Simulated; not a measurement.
**KNi2S2**

Level of theory: DFT, PBE, scalar-relativistic, collinear spin; plane waves to 420 eV with PAW datasets, 10×10×10 k-mesh, Gaussian smearing of 0.05 eV. The datasets are the program's generated set soft_2.

```
CELL_PARAMETERS angstrom
-1.91226 1.91226 6.30814
1.91226 -1.91226 6.30814
1.91226 1.91226 -6.30814
ATOMIC_POSITIONS crystal
K 0.00000 0.00000 0.00000
Ni 0.75000 0.25000 0.50000
Ni 0.25000 0.75000 0.50000
S 0.34571 0.34571 0.00000
S 0.65429 0.65429 0.00000
```

The chain of runs began from a cell as deposited in COD, expanded in volume.

Magnetic state: ferromagnetic, site spin moments Ni 0.40; S 0.08 μB.

Path: Γ–X–P–N–Γ–M–S | S0–Γ | X–R | G–M, with Γ = (0.000, 0.000, 0.000), X = (0.000, 0.000, 0.500), P = (0.250, 0.250, 0.250), N = (0.000, 0.500, 0.000), M = (0.500, 0.500, -0.500), S = (0.273, 0.727, -0.273), S0 = (-0.273, 0.273, 0.273), R = (-0.046, 0.046, 0.500), G = (0.500, 0.500, -0.046) in reciprocal vectors of the calculation's cell.

Question: Is it a metal or an insulator, and if it has a gap, where are the band edges on this path?

Answer: A metal: bands cross the Fermi level.

Bands as a text map, energy in eV from the Fermi level (dashes), each leg drawn with the same width, + spin up, o spin down, # both:
```
  3.71 |o# #+##o###++      +   #####ooo    oo##########++##oooo######+  #+#oo
  3.43 |#      +            #o#+#  +####oo#+# o#    o#+o  ##+++           ##+
  3.14 |  o                  +   o     ++#####++####+  +                   ##
  2.86 |  +                      +       ###+           #                  +#
  2.57 |                          #    o#                                    
  2.29 | #                            o+                 #                   
  2.00 |o                          #o#+                   #o                 
  1.71 |+                           +                      +                 
  1.43 |                                                                     
  1.14 |                                                                     
  0.86 |ooo                     ooooooooooooooooo      ooooo              ooo
  0.57 |++oo                 oooo##+++#+++++++##+ooooooo+#++            oo+++
  0.29 | ++o               ooo##+#+   +oo     ++o#####++o+             o #+  
  0.00 |--+#oo-----------oo##+##o+-----++o---ooo######oo+-------------o-##o--
 -0.29 |ooo##ooooooooooooo##+++++oooooooo#ooo##+++++++++ooooooooooooooo####oo
 -0.57 |  +++#+++++++++++#o+     ++       ++++++        +   ++++++++++#+++ ++
 -0.86 |##   +o         o++       o##########o           ###         oo+  +##
 -1.14 |#oo  + ooooooooo++       oo##########ooo       ooo##oooooooooo+  oo##
 -1.43 |###ooo#oooooooo##oo ooooo#############+#oooooooo####ooo#######ooo####
 -1.71 |+++##++++++++++++oooooo###++++++     +#######o###+++++++++++++#+##+  
 -2.00 | ++++##        oo#+####+++++   ++++++++++####+++++       oooo###+++++
 -2.29 |    +##ooooooooo##oo++##                +#+++##     ooooooooo##+     
 -2.57 |   oo ++++++++++++++  ++o              oo+++ + o    +++++++++++oo    
 -2.86 |ooo+++                  +oooooooooooooo++     ++oooo           ++oooo
 -3.14 |+++                      ++++++++++++++         ++++             ++++
 -3.43 |      o########o                                    ######ooo        
 -3.71 |     o+        +#o                                        +++#       
 -4.00 |   o#+ ooooooooo +#oooo                   oooo      oooooooooo#o     
        Γ      X      P      N      Γ      M      SS       ΓX      RG       M
```

It ran for 52 s on 4 threads of Arm Neoverse V2, with other jobs on the host, peak memory 1.6 GiB.

The run wasn't fully tested for a lower electronic state. Site moments are of spin, integrated over atomic spheres.
